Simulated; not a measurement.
Runs of the program on InBi. It takes space group P4/nmm (No. 129, tetragonal). The conventional cell has a = 4.959 Å, b = 4.959 Å, c = 4.840 Å, α = 90.00°, β = 90.00°, γ = 90.00°. Bi (site symmetry 4mm) has 4 In at 3.12 Å as nearest neighbours. Around In (site symmetry -4m2) lie 4 Bi at 3.12 Å and 4 In at 3.51 Å.

```tsv
task	spin	cell	target pressure (GPa)	points for each segment of the path	gap on the mesh (eV)	pressure (GPa)	largest force (eV/Å)
relaxation of cell and atoms	off	relaxed to 5 GPa	5	-	none	5.0	-
band structure	off	as given	-	14	none	-0.8	0.02
relaxation of cell and atoms	off	relaxed	0	-	none	0.0	-
band structure	SOC, no magnetisation	as given	-	14	none	0.0	(a)
relaxation of cell and atoms	off	relaxed to 30 GPa	30	-	none	30.0	-
relaxation of cell and atoms	off	relaxed to 10 GPa	10	-	none	10.0	-
relaxation of cell and atoms	off	relaxed to 20 GPa	20	-	none	20.0	-
relaxation of cell and atoms	off	relaxed to 2 GPa	2	-	none	2.0	-
```

Alike in all rows: level PBEsol; potentials or basis built-in PAW; k mesh 6 × 6 × 6; cutoff (eV) 420; smearing fermi-dirac 0.05 eV.

Q: Fill in the values left out.

A: (a) 0.01.

Caveats: the PAW data sets come from PBE, with cores solved anew for the run's functional, which leaves a small shift of forces and pressure; spin-orbit coupling is left out, which moves the levels of the heavy elements (some runs); the plane-wave basis is chosen anew once the cell has moved, so the energies of steps on either side of that aren't comparable (some runs).

A k mesh can miss the band edges, and rows without SOC leave out spin-orbit coupling on Bi, In.

A gap of «none» marks a metal or a gap under the smearing width.

Wall time of the runs with 4 atoms in the input: PBEsol band structure, 31 s; PBEsol cell relaxation (6 runs), 40 to 96 s each; PBEsol band structure with spin-orbit coupling, 2.8 min. They ran on 2 threads of Intel Xeon at 2.5 GHz (Skylake/Cascade Lake). Launch command: `dft run input.yaml --threads 2 --pin off --max-ram 5632MiB --backend cpu --events-out ev --progress --plain --runs-dir out`. This isn't a like-for-like benchmark. The hosts were shared, and the program was a development build.
